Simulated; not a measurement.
## Tl2S with Se replacing S: gradients before and after relaxing the atoms

Start: a supercell of Tl2S (space group P-3m1) built from an entry of the Crystallography Open Database (COD; perhaps a calculated or model structure), with all atoms left at the host's positions.

```cif
data_Tl24SeS11
_symmetry_space_group_name_H-M 'P-1'
_symmetry_Int_Tables_number 2
_cell_length_a 8.1000
_cell_length_b 10.7153
_cell_length_c 12.1267
_cell_angle_alpha 90.000
_cell_angle_beta 90.000
_cell_angle_gamma 100.893
loop_
_atom_site_label
_atom_site_type_symbol
_atom_site_symmetry_multiplicity
_atom_site_Wyckoff_symbol
_atom_site_fract_x
_atom_site_fract_y
_atom_site_fract_z
Tl1 Tl 2 i 0.9444 0.7778 0.6371
Tl2 Tl 2 i 0.9444 0.7778 0.1371
Tl3 Tl 2 i 0.6111 0.4444 0.6371
Tl4 Tl 2 i 0.6111 0.4444 0.1371
Tl5 Tl 2 i 0.2778 0.1111 0.6371
Tl6 Tl 2 i 0.2778 0.1111 0.1371
Tl7 Tl 2 i 0.4444 0.7778 0.6371
Tl8 Tl 2 i 0.4444 0.7778 0.1371
Tl9 Tl 2 i 0.1111 0.4444 0.6371
Tl10 Tl 2 i 0.1111 0.4444 0.1371
Tl11 Tl 2 i 0.7778 0.1111 0.6371
Tl12 Tl 2 i 0.7778 0.1111 0.1371
Se Se 1 a 0.0000 0.0000 0.0000
S26 S 1 b 0.0000 0.0000 0.5000
S27 S 2 i 0.6667 0.6667 0.0000
S28 S 2 i 0.6667 0.6667 0.5000
S31 S 1 d 0.5000 0.0000 0.0000
S32 S 1 f 0.5000 0.0000 0.5000
S33 S 2 i 0.1667 0.6667 0.0000
S34 S 2 i 0.1667 0.6667 0.5000
```

One atom of each set is listed; the run and its k-mesh use a cell of 36 atoms with edges of 8.10, 12.15, 12.13 Å.

All values are calculated (DFT, PBE, plane waves and PAW, scalar-relativistic, 420 eV cutoff, Γ-centred 3×2×2 k-points, Fermi–Dirac smearing 0.01 eV), not measured.

The largest force at the start is 0.50 eV/Å. Relaxing the ions at fixed cell moves them by 0.437 Å at most (atom 34, S) and 0.216 Å rms.

```tsv
site	moved (Å)	first shell before	first shell after	V_zz before (10²¹ V/m²)	η before
Tl2	0.231	2 S at 2.87 Å, 1 Se at 2.87 Å	2 S at 2.81–2.88 Å, 1 Se at 3.05 Å	-9.88	0.35
Tl3	0.166	3 S at 2.87 Å	3 S at 2.84–2.91 Å	-9.47	0.02
Tl4	0.263	3 S at 2.87 Å	3 S at 2.83–2.95 Å	-9.40	0.03
Tl6	0.236	1 Se at 2.87 Å, 2 S at 2.87 Å	2 S at 2.90–2.95 Å, 1 Se at 2.97 Å	-9.88	0.35
Tl7	0.194	3 S at 2.87 Å	3 S at 2.85–2.96 Å	-9.46	0.03
Tl8	0.154	3 S at 2.87 Å	3 S at 2.84–2.92 Å	-9.39	0.02
Tl9	0.257	3 S at 2.87 Å	3 S at 2.81–3.00 Å	-9.46	0.02
Se	0.000	6 Tl at 2.87 Å	6 Tl at 2.96–3.05 Å	-0.51	0.09
S26	0.000	6 Tl at 2.87 Å	6 Tl at 2.86–2.89 Å	-0.68	0.02
S27	0.398	6 Tl at 2.87 Å	6 Tl at 2.81–2.95 Å	-0.98	0.03
S31	0.000	6 Tl at 2.87 Å	6 Tl at 2.87–2.90 Å	-0.60	0.11
S33	0.066	6 Tl at 2.87 Å	6 Tl at 2.86–2.92 Å	-0.96	0.04
S34	0.437	6 Tl at 2.87 Å	6 Tl at 2.81–3.00 Å	-0.92	0.06
```

**Question.** How do the gradients change?

**Answer.** 

| site | V_zz after | η after | change of V_zz |
| --- | --- | --- | --- |
| Tl2 | -12.82 | 0.81 | -2.94 |
| Tl3 | -9.09 | 0.81 | +0.38 |
| Tl4 | -10.93 | 0.82 | -1.53 |
| Tl6 | -10.19 | 0.25 | -0.31 |
| Tl7 | -10.58 | 0.78 | -1.12 |
| Tl8 | -9.43 | 0.92 | -0.04 |
| Tl9 | -13.81 | 0.79 | -4.35 |
| Se | -1.58 | 0.95 | – |
| S26 | 0.71 | 0.52 | – |
| S27 | 0.91 | 0.88 | – |
| S31 | 1.36 | 0.23 | – |
| S33 | 0.82 | 0.43 | – |
| S34 | -1.22 | 0.80 | -0.30 |

The largest change of V_zz along a kept axis is on Tl9, from -9.46 to -13.81. In per cent, |V_zz| changes by -4 to +46 on Tl (all sites that start above 2). Where |V_zz| stays above 0.1 and the axes keep their order, η moves most on Tl8, from 0.02 to 0.92. On Tl2 V_xx and V_yy change places (or their axes turn by over 50°), so the two values of η hide a larger change. On S27, S33, S26, S31, Se the largest principal value lies along another axis in the second run, so the two V_zz can't be compared directly. The table leaves out 7 of the 20 sites, with |V_zz| up to 11.90; their tensors move by 6.82 at most along any direction. The statements above cover all sites. The host's own positions weren't relaxed first, so part of the change far from the defect can be the host's relaxation.

The run isn't spin-polarised, and a state with spin may lie lower. The defect repeats with the cell of 36 atoms, so it feels its images: sites between two images don't show the values beside a lone defect, and zeros or small values of η there can come from the images' arrangement. S and Tl carry a gradient in the pure host already, so the values there aren't the defect's effect alone. The defect cell has no gap above 0.1 eV on its mesh, so the values can hang on the smearing and the k-mesh. Spin–orbit coupling is left out, which by the program's warning shifts gradients at and beside heavy atoms such as Tl by some per cent, and by up to a factor of two.
Before: The neighbours have not yet relaxed around the defect (largest force 0.50 eV/Å), so a real crystal will differ.
After: The relaxation keeps the site symmetry -1 of the start, so the impurity can't leave its site; a distortion that would localise the partly filled state isn't explored.

Time and hardware: of two timed runs behind this (inputs of 36 atoms), the shorter took 47 s of wall time and the longer 5.6 min, on 4 threads of Intel Xeon Platinum 8375C (Ice Lake). Launch command: `dft run input.yaml --threads 4 --pin off --max-ram 8192MiB --backend cpu --events-out ev --progress --plain --runs-dir out`. The machines were shared, and the program was a development build.
